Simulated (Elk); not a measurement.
# I: a sweep of one setting

```yaml
crystal:
  lattice:
    - [2.53835, -3.70662, 0.00000]
    - [2.53835, 3.70662, 0.00000]
    - [-1.62087, 0.00000, 2.38110]
  atoms:
    - { symbol: I, position: [0.50000, 0.50000, 0.50000] }
```

Structure from Materials Project entry mp-639751 (possibly hypothetical), not relaxed further.

Spin–orbit coupling is left out, though it moves levels of the heavy atoms by tenths of an eV or more.

Sphere radii of the base run: I 2.51 bohr.

Level of theory: DFT, PBE, all-electron APW+lo, Dirac cores, scalar-relativistic bands (Elk 11.2.3 with local patches).

Sampling and basis: a Γ-centred 9×9×14 k mesh, Fermi–Dirac smearing of 0.0272 eV, R·Kmax = 8 on the mean sphere radius, lmax = 10, no spin polarisation; no run of a second program bears this one out, and levels, gaps and moments can depend on Elk's basis and start. One setting is then changed at a time.

```csv
lmaxo,free energy less the base's (meV/atom),Vzz I (10²¹ V/m²),I 1s below the Fermi level (eV),charge in the sphere of I (e),loops,basis size at Γ
7 (base),0.0,78.79,32955.43,50.579,17,172
3,10.4,78.43,32955.44,50.573,16,172
4,3.2,78.74,32955.43,50.579,16,172
9,0.1,78.79,32955.43,50.579,17,172
```

Cost: 4 timed runs behind this needed 61 s to 2.4 min of wall time each, on one thread of Arm Neoverse N1 (where recorded). Launch command of the longest: `OMP_NUM_THREADS=1 elk`. Some hosts were shared with other jobs.
